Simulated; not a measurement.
# LiTaO₃: O-17 NMR of the central transition

Cell: an entry of the Crystallography Open Database (COD), ions relaxed with PBE at fixed cell.

Space group R3c:H (No. 161); a = 5.1533, c = 13.7806 Å, γ = 120.00°.

```csv
site,Wyckoff,site symmetry,x,y,z
Li,6a,3.,0.0000,0.0000,0.7129
Ta,6a,3.,0.0000,0.0000,0.9949
O,18b,1,0.6770,0.7119,0.5922
```

One atom of each set is listed; the run and its k-mesh use a cell of 10 atoms with edges of 5.47, 5.47, 5.47 Å.

Level of theory: DFT, PBE, plane waves and PAW, scalar-relativistic, 420 eV cutoff, Γ-centred 7×7×7 k-points, Fermi–Dirac smearing 0.02 eV.

O-17 has I = 5/2 and Q = -25.58 mb (Pyykkö 2018); at 14.1 T its Larmor frequency is ν₀ = 81.4 MHz. Only the quadrupole interaction is simulated: positions count from each site's isotropic chemical shift, and J coupling is left out, as are shift anisotropy and dipolar coupling, which fast spinning averages.

Simulated pattern of one O site (fast magic-angle spinning, Gaussian broadening 0.01 kHz):

| offset (kHz) | height |
| --- | --- |
| -0.3322 | 0 |
| -0.3171 | 4 |
| -0.3020 | 8 |
| -0.2869 | 11 |
| -0.2718 | 21 |
| -0.2568 | 23 |
| -0.2417 | 24 |
| -0.2266 | 26 |
| -0.2115 | 29 |
| -0.1965 | 33 |
| -0.1814 | 46 |
| -0.1663 | 100 |
| -0.1512 | 82 |
| -0.1361 | 83 |
| -0.1211 | 85 |
| -0.1060 | 61 |
| -0.0909 | 51 |
| -0.0758 | 45 |
| -0.0607 | 41 |
| -0.0457 | 37 |
| -0.0306 | 34 |
| -0.0155 | 32 |
| -0.0004 | 11 |
| 0.0146 | 0 |

**Question.** Which |C_Q| and η does the pattern imply?

**Answer.** The pattern spans 0.314 kHz before broadening and its centre of gravity is at -0.138 kHz, which fixes P_Q; the places of the horns and steps fix η. That gives P_Q = 1.37 MHz, |C_Q| = 1.26 MHz and η = 0.74. The sign of C_Q can't be read from the pattern.

Without spin–orbit coupling the gradients at and beside Ta can be off by some per cent, at some sites by more.

The run behind this (10 atoms in its input) needed 16 s of wall time on 4 threads of Intel Xeon 6975P-C (Granite Rapids), with a peak memory of 0.6 GiB. Launch command: `dft run input.yaml --threads 4 --pin off --max-ram 8192MiB --backend cpu --events-out ev --progress --plain --runs-dir out`. The host was shared, and the program was a development build.
